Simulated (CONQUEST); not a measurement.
The system is InP.

```
In P
1.0
     4.14435    0.00000    0.00000
     0.00000    4.14435    0.00000
     0.00000    0.00000    5.86100
In P
2 2
Direct
  0.00000 0.00000 0.00000
  0.50000 0.50000 0.50000
  0.00000 0.50000 0.25000
  0.50000 0.00000 0.75000
```

Base run:

| Item | Value |
| --- | --- |
| Program | CONQUEST 1.3 |
| Functional | PBE |
| Potentials or basis | PseudoDojo NC PBE, SZP, grid cutoff 120 Ha |
| k mesh | 7 × 7 × 5 |
| Occupations | fermi-dirac, width 0.05 eV |
| Spin | no spin polarisation |

Its results: band gap on the k mesh 1.08 eV; pressure 6.3 GPa.

After a change of settings the same cell gave: band gap on the k mesh 0.71 eV; pressure 5.0 GPa. Which change was it?
A. k mesh from 7 × 7 × 5 to 4 × 4 × 3
B. k mesh from 7 × 7 × 5 to 6 × 6 × 4
C. k mesh from 7 × 7 × 5 to 8 × 8 × 6
D. potentials or basis from PseudoDojo NC PBE, SZP, grid cutoff 120 Ha to PseudoDojo NC PBE, DZ, grid cutoff 120 Ha

D.

Caveats: the atomic basis is small; spin-orbit coupling is left out, which moves the levels of the heavy elements; the basis of atomic orbitals isn't converged, which shifts pressures, moduli and gaps; the box holds several primitive cells, so bands are folded and the points are those of the box's own zone (some runs); an odd mesh through Γ misses points on the zone boundary, where band edges often lie (some runs); the run breaks the cell's symmetry a little (some runs).

Run times: 8 timed runs behind this (PBE single point) took 20 to 85 s of wall time each (median 32 s), on one thread of Intel Xeon Platinum 8259CL (Skylake/Cascade Lake) or Intel Xeon Platinum 8559C (Emerald Rapids). Launch command: `Conquest`. The hosts were shared with other jobs, which can slow a run.
